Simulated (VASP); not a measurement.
# Band structure: compounds in the rock-salt structure

PBEsol, VASP 6.6.1. Cutoff, mesh and other numerical settings are chosen for each system.

| System | Smallest gap over path and mesh (eV) |
|---|---|
| LiH | 2.788 |
| BaO | 1.791 |
| CdS | 0.125 |
| LiCl | 6.124 |
| RbCl | 4.888 |
| AgBr | 0.503 |
| KI | 3.814 |

Limits: PBEsol gaps are mostly well below measured ones; spin-orbit coupling is left out, which matters most with heavy elements; not each of these compounds or elements is stable in this structure.

## Input for KI

INCAR:
```
GGA = PS
ISMEAR = 0
SIGMA = 0.03
LWAVE = False
LCHARG = False
NBANDS = 30
PREC = Accurate
LASPH = True
LREAL = False
ALGO = Normal
EDIFF = 1E-7
NELM = 120
GGA_COMPAT = False
ENCUT = 520
EFERMI = MIDGAP
```

KPOINTS:
```
Automatic mesh
0
Gamma
  7 7 7
  0 0 0
```

KPOINTS_OPT:
```
path GXWKGLUWLK,UX
32
line-mode
reciprocal
 0.0000000000  0.0000000000  0.0000000000  G
 0.5000000000  0.0000000000  0.5000000000  X

 0.5000000000  0.0000000000  0.5000000000  X
 0.5000000000  0.2500000000  0.7500000000  W

 0.5000000000  0.2500000000  0.7500000000  W
 0.3750000000  0.3750000000  0.7500000000  K

 0.3750000000  0.3750000000  0.7500000000  K
 0.0000000000  0.0000000000  0.0000000000  G

 0.0000000000  0.0000000000  0.0000000000  G
 0.5000000000  0.5000000000  0.5000000000  L

 0.5000000000  0.5000000000  0.5000000000  L
 0.6250000000  0.2500000000  0.6250000000  U

 0.6250000000  0.2500000000  0.6250000000  U
 0.5000000000  0.2500000000  0.7500000000  W

 0.5000000000  0.2500000000  0.7500000000  W
 0.5000000000  0.5000000000  0.5000000000  L

 0.5000000000  0.5000000000  0.5000000000  L
 0.3750000000  0.3750000000  0.7500000000  K

 0.6250000000  0.2500000000  0.6250000000  U
 0.5000000000  0.0000000000  0.5000000000  X
```

POSCAR:
```
KI
1.0
    0.0000000000      3.5327750000      3.5327750000
    3.5327750000      0.0000000000      3.5327750000
    3.5327750000      3.5327750000      0.0000000000
I K
1 1
Direct
    0.5000000000      0.5000000000      0.5000000000
    0.0000000000      0.0000000000      0.0000000000
```

Commands:
```
cat potpaw_PBE.64/I/POTCAR potpaw_PBE.64/K_sv/POTCAR > POTCAR
mpirun -np 1 vasp_std > vasp.out
```

Timing: 7 timed runs behind this (PBEsol band structure; inputs of 2 atoms) took 1.8 to 8 min of wall time each (median 3.5 min), on one MPI rank of various AMD EPYC and Intel Xeon processors. The hosts were shared with other jobs, which can slow a run.
